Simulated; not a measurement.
Runs of the program on Zn2SeS. The structure is tetragonal, space group P-4m2 (No. 115). Conventional cell: a = 3.909 Å, b = 3.909 Å, c = 5.522 Å, α = 90.00°, β = 90.00°, γ = 90.00°. Se (site symmetry -4m2) has 4 Zn at 2.44 Å as nearest neighbours. Around Zn (site symmetry 2mm) lie 2 S at 2.35 Å and 2 Se at 2.44 Å. Around S (site symmetry -4m2) lie 4 Zn at 2.35 Å. The cell comes from a database or a generator and needn't be the stable form of this composition.

| task | level | cutoff (eV) | basis error allowed | gap on the mesh (eV) | pressure (GPa) | largest force (eV/Å) |
| --- | --- | --- | --- | --- | --- | --- |
| band structure | PBEsol | 292 | 0.002 eV/atom | 1.49 | -1.2 | 0.01 |
| band structure | r2SCAN | 292 | 0.002 eV/atom | 2.18 | 0.1 | 0.01 |
| single point | PBEsol | 317 | 0.001 eV/atom | 1.49 | -1.2 | 0.01 |
| band structure | LDA | 292 | 0.002 eV/atom | (a) | -3.6 | 0.01 |

Alike in all rows: potentials or basis all-electron LAPW, scalar-relativistic; no spin polarisation; cell as given; k mesh 7 × 7 × 5; smearing fermi-dirac 0.05 eV.

Q: Fill in the values left out.

A: (a) 1.37.

Caveats: an odd mesh through Γ misses points on the zone boundary, where band edges often lie (some runs).

A k mesh can miss the band edges, and the runs leave out spin-orbit coupling on Se.

Not every run made on this cell is shown here.

Wall-clock times with 4 atoms in the input: PBEsol single point, 18 s; LDA band structure, 44 s; PBEsol band structure, 44 s; r2SCAN band structure, 49 s. They ran on 2 threads of Arm Neoverse V2 or Intel Xeon 6975P-C (Granite Rapids). This isn't a like-for-like benchmark. The hosts were shared with other jobs. The program was a development build.
